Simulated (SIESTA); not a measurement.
The system is ZrO2.

```
Zr O
1.0
    -2.00760    2.00760    5.34589
     2.00760   -2.00760    5.34589
     2.00760    2.00760   -5.34589
Zr O
2 4
Direct
  0.75000 0.25000 0.50000
  0.00000 0.00000 0.00000
  0.54839 0.04839 0.50000
  0.95161 0.45161 0.50000
  0.20161 0.20161 0.00000
  0.79839 0.79839 0.00000
```

Measurements of this composition are mostly on another form, of space group No. 14.

Base run:

* Program: SIESTA 5.4.2
* Functional: PBEsol
* Potentials or basis: PseudoDojo 0.4 standard (PBEsol files)
* Basis: DZP (energy shift 0.003 Ry; two zetas on semicore shells)
* Grid cutoff: 800 Ry
* Energy shift: 0.003 Ry
* k mesh: 9 × 9 × 9
* Occupations: fermi-dirac, width 0.05 eV
* Spin: no spin polarisation

Its results: band gap on the k mesh 3.61 eV, indirect (least direct gap 3.82 eV); pressure 3.2 GPa; largest force 0.008 eV/Å.

Task: The run is repeated on the same cell with these changes: functional from PBEsol to LDA; potentials or basis from PseudoDojo 0.4 standard (PBEsol files) to PseudoDojo 0.4 standard (LDA files). What comes out?

Result: Band gap on the k mesh 3.58 eV, indirect (least direct gap 3.80 eV); pressure -0.6 GPa; largest force 0.082 eV/Å.

Caveats: the basis of atomic orbitals isn't converged, which shifts pressures, moduli and gaps.

Wall-clock times with 6 atoms in the input: LDA band structure, 2.4 min; PBEsol band structure, 2.5 min. They ran on one thread of Arm Neoverse V2. Launch command of the longer: `siesta < ZrO2.fdf > ZrO2.out 2>&1`. Each time covers all that its run computed. The hosts were shared, so the times are rough.
